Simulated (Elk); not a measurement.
# Eigenvalues along a path: NbRh, speed of light × 5

```
CELL_PARAMETERS angstrom
2.84200 0.00000 0.00000
0.00000 2.84200 0.00000
0.00000 0.00000 3.80900
ATOMIC_POSITIONS crystal
Nb 0.00000 0.00000 0.00000
Rh 0.50000 0.50000 0.50000
```

The cell is entry 2310202 of the Crystallography Open Database, unrelaxed.

All numbers are PBEsol results (with spin–orbit coupling) from Elk 11.2.3 (with local patches), with a Γ-centred 11×11×8 k mesh, Fermi–Dirac smearing of 0.054 eV, R·Kmax = 7.5, lmax = 8, sphere radii Nb 2.48, Rh 2.48 bohr, no spin polarisation. Methods: all-electron APW+lo with Dirac cores.

This run: speed of light scaled by 5.

The speed of light is scaled for the sake of the experiment; factors under 1 make relativity stronger than in nature.

Elk's basis wasn't converged run by run.

Path points, in fractions of the reciprocal vectors: Γ (0.000, 0.000, 0.000), X (0.000, 0.500, 0.000), M (0.500, 0.500, 0.000), Z (0.000, 0.000, 0.500), R (0.000, 0.500, 0.500), A (0.500, 0.500, 0.500). Levels in eV from the Fermi level; bands 17 to 40, counted from the lowest band of the run. The gap is zero.

```
# k(1/Å) point b17 b18 b19 b20 b21 b22 b23 b24 b25 b26 b27 b28 b29 b30 b31 b32 b33 b34 b35 b36 b37 b38 b39 b40
0.000 Γ -6.34 -6.34 -5.54 -5.54 -5.10 -5.10 -2.41 -2.41 -2.40 -2.40 -1.07 -1.07 -0.84 -0.84 1.03 1.03 3.96 3.96 3.97 3.97 4.19 4.19 4.87 4.87
0.221 - -6.09 -6.09 -5.37 -5.37 -4.92 -4.92 -2.52 -2.52 -2.33 -2.33 -0.96 -0.96 -0.93 -0.93 1.02 1.02 2.46 2.46 3.77 3.77 3.86 3.86 6.56 6.56
0.442 - -5.41 -5.41 -4.97 -4.97 -4.35 -4.35 -2.78 -2.78 -2.13 -2.13 -1.25 -1.25 -0.69 -0.69 0.83 0.83 1.19 1.19 2.86 2.86 3.57 3.57 8.74 8.74
0.663 - -4.60 -4.60 -4.32 -4.32 -3.56 -3.56 -3.04 -3.04 -1.83 -1.83 -1.58 -1.58 -0.83 -0.83 -0.46 -0.46 1.90 1.90 1.96 1.96 3.17 3.17 8.26 8.26
0.884 - -4.05 -4.05 -3.47 -3.47 -3.20 -3.20 -2.86 -2.86 -1.83 -1.83 -1.57 -1.57 -1.32 -1.32 -1.29 -1.29 1.33 1.33 2.63 2.63 2.79 2.79 7.31 7.31
1.105 X -3.80 -3.80 -3.23 -3.23 -2.99 -2.99 -2.64 -2.64 -1.92 -1.92 -1.63 -1.63 -1.55 -1.55 -1.44 -1.44 1.11 1.11 2.65 2.65 2.82 2.82 7.17 7.17
1.382 - -3.57 -3.57 -3.54 -3.54 -3.39 -3.39 -3.26 -3.26 -2.95 -2.95 -1.63 -1.63 -0.25 -0.25 0.03 0.03 1.05 1.05 2.80 2.80 3.27 3.27 7.13 7.13
1.658 - -4.45 -4.45 -4.45 -4.45 -4.20 -4.20 -4.06 -4.06 -2.10 -2.10 0.11 0.11 1.04 1.04 1.41 1.41 1.61 1.61 3.11 3.11 3.91 3.91 6.89 6.89
1.934 - -5.25 -5.25 -5.16 -5.16 -4.79 -4.79 -4.77 -4.77 -0.50 -0.50 1.12 1.12 2.27 2.27 2.93 2.93 3.08 3.08 3.39 3.39 4.02 4.02 6.29 6.29
2.211 M -5.54 -5.54 -5.40 -5.40 -5.01 -5.01 -5.01 -5.01 0.39 0.39 1.24 1.24 3.52 3.52 3.52 3.52 3.66 3.66 3.75 3.75 3.75 3.75 5.81 5.81
2.471 - -5.29 -5.29 -5.18 -5.18 -4.87 -4.87 -4.74 -4.74 -0.34 -0.34 0.93 0.93 2.60 2.60 2.91 2.91 3.37 3.37 3.52 3.52 3.57 3.57 6.42 6.42
2.732 - -4.72 -4.72 -4.62 -4.62 -4.46 -4.46 -3.95 -3.95 -1.71 -1.71 -0.28 -0.28 1.61 1.61 1.68 1.68 2.14 2.14 2.52 2.52 3.54 3.54 8.08 8.08
2.992 - -4.40 -4.40 -4.29 -4.29 -3.84 -3.84 -3.05 -3.05 -2.83 -2.83 -1.52 -1.52 0.58 0.58 0.83 0.83 1.35 1.35 1.69 1.69 3.61 3.61 9.95 9.95
3.253 - -5.11 -5.11 -4.69 -4.69 -4.15 -4.15 -3.16 -3.16 -2.09 -2.09 -1.48 -1.48 -0.20 -0.20 0.56 0.56 1.14 1.14 2.33 2.33 3.73 3.73 9.30 9.30
3.514 - -5.99 -5.99 -5.29 -5.29 -4.86 -4.86 -2.62 -2.62 -2.26 -2.26 -1.01 -1.01 -0.86 -0.86 1.02 1.02 2.14 2.14 3.60 3.60 3.89 3.89 6.90 6.90
3.774 Γ -6.34 -6.34 -5.54 -5.54 -5.10 -5.10 -2.41 -2.41 -2.40 -2.40 -1.07 -1.07 -0.84 -0.84 1.03 1.03 3.96 3.96 3.97 3.97 4.19 4.19 4.87 4.87
3.980 - -6.12 -6.12 -5.40 -5.40 -5.01 -5.01 -2.32 -2.32 -2.32 -2.32 -1.26 -1.26 -0.81 -0.81 0.81 0.81 3.62 3.62 3.62 3.62 4.14 4.14 4.29 4.29
4.187 - -5.51 -5.51 -4.99 -4.99 -4.75 -4.75 -2.08 -2.08 -2.08 -2.08 -1.72 -1.72 -0.75 -0.75 0.20 0.20 2.85 2.85 2.86 2.86 3.03 3.03 4.02 4.02
4.393 - -4.79 -4.79 -4.41 -4.41 -4.38 -4.38 -2.28 -2.28 -1.80 -1.80 -1.80 -1.80 -0.70 -0.70 -0.68 -0.68 1.84 1.84 2.10 2.10 2.11 2.11 3.88 3.88
4.599 Z -4.49 -4.49 -4.21 -4.21 -3.91 -3.91 -2.57 -2.57 -1.66 -1.66 -1.65 -1.65 -1.23 -1.23 -0.67 -0.67 1.36 1.36 1.79 1.79 1.80 1.80 3.83 3.83
4.875 - -4.40 -4.40 -3.91 -3.91 -3.83 -3.83 -2.45 -2.45 -1.78 -1.78 -1.60 -1.60 -1.43 -1.43 -1.11 -1.11 1.82 1.82 2.13 2.13 2.26 2.26 3.66 3.66
5.152 - -4.60 -4.60 -4.27 -4.27 -2.85 -2.85 -2.07 -2.07 -1.97 -1.97 -1.87 -1.87 -1.43 -1.43 -0.66 -0.66 2.54 2.54 2.79 2.79 3.06 3.06 3.32 3.32
5.428 - -4.97 -4.97 -4.78 -4.78 -2.52 -2.52 -2.43 -2.43 -2.38 -2.38 -0.77 -0.77 -0.69 -0.69 1.05 1.05 2.35 2.35 3.09 3.09 3.70 3.70 3.71 3.71
5.704 R -5.14 -5.14 -4.97 -4.97 -2.65 -2.65 -2.52 -2.52 -2.51 -2.51 -0.54 -0.54 0.90 0.90 1.38 1.38 1.94 1.94 3.01 3.01 3.95 3.95 4.10 4.10
5.925 - -4.91 -4.91 -4.78 -4.78 -2.83 -2.83 -2.65 -2.65 -2.40 -2.40 -0.24 -0.24 0.61 0.61 0.82 0.82 0.87 0.87 4.06 4.06 4.49 4.49 4.63 4.63
6.146 - -4.31 -4.31 -4.25 -4.25 -3.26 -3.26 -2.98 -2.98 -2.11 -2.11 -0.89 -0.89 -0.18 -0.18 0.65 0.65 0.78 0.78 3.99 3.99 6.04 6.04 6.41 6.41
6.368 - -3.78 -3.78 -3.72 -3.72 -3.33 -3.33 -3.33 -3.33 -2.09 -2.09 -1.71 -1.71 -1.10 -1.10 0.62 0.62 1.88 1.88 4.12 4.12 7.73 7.73 8.28 8.28
6.589 - -4.05 -4.05 -3.53 -3.53 -3.39 -3.39 -2.91 -2.91 -2.42 -2.42 -1.71 -1.71 -1.40 -1.40 0.45 0.45 2.56 2.56 5.04 5.04 9.58 9.58 9.65 9.65
6.810 A -4.16 -4.16 -3.55 -3.55 -3.24 -3.24 -3.24 -3.24 -1.93 -1.93 -1.93 -1.93 -1.40 -1.40 0.38 0.38 2.64 2.64 5.81 5.81 9.84 9.84 10.65 10.65
7.070 - -4.00 -4.00 -3.59 -3.59 -3.20 -3.20 -2.95 -2.95 -2.20 -2.20 -2.13 -2.13 -1.34 -1.34 0.47 0.47 2.55 2.55 4.74 4.74 8.83 8.83 9.05 9.05
7.331 - -3.62 -3.62 -3.60 -3.60 -3.10 -3.10 -2.62 -2.62 -2.47 -2.47 -2.23 -2.23 -1.61 -1.61 0.71 0.71 2.08 2.08 2.87 2.87 6.94 6.94 7.10 7.10
7.591 - -3.55 -3.55 -3.21 -3.21 -3.09 -3.09 -2.96 -2.96 -2.83 -2.83 -1.85 -1.85 -1.60 -1.60 1.05 1.05 1.08 1.08 1.45 1.45 5.35 5.35 5.55 5.55
7.852 - -3.74 -3.74 -3.62 -3.62 -3.47 -3.47 -2.81 -2.81 -2.43 -2.43 -1.82 -1.82 -1.45 -1.45 -0.34 -0.34 1.42 1.42 1.68 1.68 4.04 4.04 4.14 4.14
8.112 - -4.25 -4.25 -4.08 -4.08 -3.71 -3.71 -2.65 -2.65 -1.85 -1.85 -1.64 -1.64 -1.29 -1.29 -0.98 -0.98 1.69 1.69 1.70 1.70 2.58 2.58 3.72 3.72
8.373 Z -4.49 -4.49 -4.21 -4.21 -3.91 -3.91 -2.57 -2.57 -1.66 -1.66 -1.65 -1.65 -1.23 -1.23 -0.67 -0.67 1.36 1.36 1.79 1.79 1.80 1.80 3.83 3.83
```

The Elk run behind this (2 atoms in its input) needed 3.8 min on one thread of Arm Neoverse N1. Command: `OMP_NUM_THREADS=1 elk`. The host was shared, so the time is rough.
